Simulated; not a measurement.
A run of the program is set up as follows.

Contents of run.py:

```python
import json

import ase.io
import numpy as np
import spglib
from ase.calculators.calculator import CalculationFailed, Calculator
from ase.stress import full_3x3_to_voigt_6_stress
from ase.units import GPa

import dft as az

class DftCalculator(Calculator):
    implemented_properties = ["energy", "free_energy", "forces", "stress", "magmom"]

    def calculate(self, atoms, properties, system_changes):
        super().calculate(atoms, properties, system_changes)
        structure = atoms.copy()
        structure.set_constraint()
        structure.set_momenta(None)
        structure.set_masses(None)
        outcome = (
            az.Crystal.from_ase(structure)
            .calculation()
            .kpoints(11, 11, 11)
            .functional(exchange="pbe", correlation="none")
            .pseudopotentials(kind="all_electron", lapw=True, basis_error=0.001)
            .scf(extra_bands=32, tolerance=2e-10)
            .occupations(method="fermi_dirac", width=0.1)
            .forces()
            .stress()
            .run(threads=2)
        )
        if not outcome.report["converged"]:
            raise CalculationFailed("SCF not converged")
        report = outcome.report
        self.results = {
            "free_energy": report["lagrangian_ev"],
            "energy": report["lagrangian_ev"],
            "forces": np.array(report["forces_ev_ang"]),
            "stress": -GPa * full_3x3_to_voigt_6_stress(report["stress_gpa"]),
            "magmom": report["magnetization_mub"],
        }

np.set_printoptions(precision=5, suppress=True, linewidth=110)
atoms = ase.io.read("AgPd.cif")
cell, frac, numbers = spglib.find_primitive((atoms.cell[:], atoms.get_scaled_positions(), atoms.numbers), symprec=1e-5)
atoms = ase.Atoms(numbers, cell=cell, scaled_positions=frac, pbc=True)
atoms.calc = DftCalculator()
print(f"free energy {atoms.get_potential_energy():.6f} eV")
print("forces (eV/A)", atoms.get_forces(), sep="\n")
print("stress (GPa, Voigt, tension positive)", atoms.get_stress() / GPa, sep="\n")
print(f"moment {atoms.get_magnetic_moment():.4f} muB")
```

File AgPd.cif:

```cif
data_AgPd
_cell_length_a 2.82388563
_cell_length_b 2.82388563
_cell_length_c 13.90306600
_cell_angle_alpha 90.00000000
_cell_angle_beta 90.00000000
_cell_angle_gamma 120.00000000
_space_group_name_H-M_alt 'R-3m'
_space_group_name_Hall '-R 3 2"'
_space_group_IT_number 166
loop_
_space_group_symop_operation_xyz
'x,y,z'
'-x,-y,-z'
'-y,x-y,z'
'y,-x+y,-z'
'-x+y,-x,z'
'x-y,x,-z'
'y,x,-z'
'-y,-x,z'
'x-y,-y,-z'
'-x+y,y,z'
'-x,-x+y,-z'
'x,x-y,z'
'x+2/3,y+1/3,z+1/3'
'-x+2/3,-y+1/3,-z+1/3'
'-y+2/3,x-y+1/3,z+1/3'
'y+2/3,-x+y+1/3,-z+1/3'
'-x+y+2/3,-x+1/3,z+1/3'
'x-y+2/3,x+1/3,-z+1/3'
'y+2/3,x+1/3,-z+1/3'
'-y+2/3,-x+1/3,z+1/3'
'x-y+2/3,-y+1/3,-z+1/3'
'-x+y+2/3,y+1/3,z+1/3'
'-x+2/3,-x+y+1/3,-z+1/3'
'x+2/3,x-y+1/3,z+1/3'
'x+1/3,y+2/3,z+2/3'
'-x+1/3,-y+2/3,-z+2/3'
'-y+1/3,x-y+2/3,z+2/3'
'y+1/3,-x+y+2/3,-z+2/3'
'-x+y+1/3,-x+2/3,z+2/3'
'x-y+1/3,x+2/3,-z+2/3'
'y+1/3,x+2/3,-z+2/3'
'-y+1/3,-x+2/3,z+2/3'
'x-y+1/3,-y+2/3,-z+2/3'
'-x+y+1/3,y+2/3,z+2/3'
'-x+1/3,-x+y+2/3,-z+2/3'
'x+1/3,x-y+2/3,z+2/3'
loop_
_atom_site_label
_atom_site_type_symbol
_atom_site_symmetry_multiplicity
_atom_site_Wyckoff_symbol
_atom_site_fract_x
_atom_site_fract_y
_atom_site_fract_z
_atom_site_occupancy
Ag1 Ag 3 a 0.0000000000 0.0000000000 0.0000000000 1
Pd1 Pd 3 b 0.3333333333 0.6666666667 0.1666666667 1
```

Potentials or basis: all-electron LAPW, scalar-relativistic.

The run is started by

```bash
$ python run.py
```

What does it give for the pressure?

25.2 GPa.

Stress tensor (GPa, compression positive):
```
25.36  0.00  0.00
 0.00 25.36  0.00
 0.00  0.00 24.95
```

Caveat: the potentials were made for another functional, which shifts forces and pressure; so large a pressure means that the cell lies far from this level's equilibrium, or that cutoff or potentials fall short.

The run behind this (2 atoms in its input) took 23 s on 2 threads of Intel Xeon 6975P-C (Granite Rapids). The host was shared, so the time is rough. The program was a development build.
